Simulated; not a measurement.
# What a change of settings does to a run on NbRu

The cell is COD entry 1523398, as deposited and not checked against the literature; nothing was relaxed. The listed cell was then made from it by scaling, straining or moving an atom.

First run: DFT, PBE, all-electron PAW with datasets made for the crystal, scalar-relativistic.

Command: `dft run input.yaml --threads 1 --pin off --max-ram 2048MiB --backend cpu --events-out ev --progress --plain --runs-dir out` The run took 21 s on 1 thread of Arm Neoverse V1, with other jobs on the host, peak memory 0.65 GiB.

```yaml
crystal:
  lattice:
    - [3.2328621897, 0.0, 0.0]
    - [0.0, 3.2328621897, 0.0]
    - [0.0, 0.0, 3.08848]
  atoms:
    - { symbol: Nb, position: [0.0, 0.0, 0.0] }
    - { symbol: Ru, position: [0.5, 0.5, 0.5] }
kpoints:
  mp_grid: { grid: [11, 11, 11] }
scf:
  occupations: { method: fermi_dirac, width: 0.03 }
hamiltonian:
  xc: pbe
  pseudopotentials: { kind: all_electron, datasets: crystal }
output:
  forces: true
  stress: true
  eigenvalues: true
  efg: { contact_densities: true }
```

Result: converged; pressure -2.28 GPa; 10 SCF iterations.

Spin polarisation is left out, and whether a magnetic state lies lower isn't shown here.

The input is then changed:

```diff
@@ -10,5 +10,6 @@
   mp_grid: { grid: [11, 11, 11] }
 scf:
-  occupations: { method: fermi_dirac, width: 0.03 }
+  occupations: { method: tetrahedron_uncorrected }
+  mixing: { preconditioner: kerker }
 hamiltonian:
   xc: pbe
```

Problem. What does the second run give?

Solution. It converged; pressure -1.99 GPa; 11 SCF iterations.
